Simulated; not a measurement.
## Structure optimisation: yttrium, hcp

Theory: DFT, PBE, plane waves (420 eV) with PAW, scalar-relativistic.

k-point mesh 10×10×6, Fermi-Dirac smearing 0.1 eV, no spin polarisation. Cell and atoms relax.

Starting structure:

```xyz
2
Lattice="3.6474 0.0000 0.0000 -1.8237 3.1587 0.0000 0.0000 0.0000 5.7306" Properties=species:S:1:pos:R:3 pbc="T T T"
Y     0.0000    2.1058    1.4326
Y     1.8237    1.0529    4.2980
```

Problem. What cell does the relaxation end in?

Solution. P6_3/mmc with a = 3.654 Å, c = 5.699 Å (c/a = 1.560); 32.94 Å³ per atom against 33.01 at the start (-0.2 %).

Problem. How much energy does the relaxation gain?

Solution. 0.2 meV per atom.

Run time: the PBE relaxation behind this (2 atoms in its input) needed 13 s of wall time on one thread (processor not recorded). The program was a development build.
